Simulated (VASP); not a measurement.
Wanted: the native input for a VASP 6.6.1 run.

| Property | Result |
| --- | --- |
| Task | single point |
| Functional | PBE |
| Potentials or basis | VASP PAW PBE potentials, release 64 (Ti_sv, B) |
| Cutoff | 520 eV |
| k mesh | 8 × 8 × 8 |
| Occupations | methfessel-paxton, width 0.15 eV |
| Spin | no spin polarisation |
| Dipole correction | no |
| Further INCAR settings | ALGO = Fast; EDIFF = 1e-07; NBANDS = 14 |

The structure of TiB lies in POSCAR:

```
TiB
1.0
    0.0000000000      2.4796241504      2.4796241504
    2.4796241504      0.0000000000      2.4796241504
    2.4796241504      2.4796241504      0.0000000000
Ti B
1 1
Direct
    0.2500000000      0.2500000000      0.2500000000
    0.0000000000      0.0000000000      0.0000000000
```

The input as run:

INCAR

```
SYSTEM = TiB
ALGO = Fast
EDIFF = 1E-7
ENCUT = 520
GGA = PE
ISIF = 2
ISMEAR = 1
LASPH = .TRUE.
LCHARG = .FALSE.
LREAL = .FALSE.
LWAVE = .FALSE.
NBANDS = 14
NELM = 100
PREC = Accurate
SIGMA = 0.15
```

KPOINTS

```
k-points
0
G
  8 8 8
  0 0 0
```

Potentials or basis: VASP PAW PBE potentials, release 64 (Ti_sv, B).

Command:

```bash
$ cat potpaw_PBE.64/Ti_sv/POTCAR potpaw_PBE.64/B/POTCAR > POTCAR
$ mpirun -np 1 vasp_std > vasp.out
```

Results of the run:

```
Pressure               : 0.0 GPa
Band gap on the k mesh : none (metal or under the smearing width)
```

Run time: 18 s on 1 thread of Intel(R) Xeon(R) 6975P-C (Granite Rapids), on a shared host, peak memory 0.15 GiB.
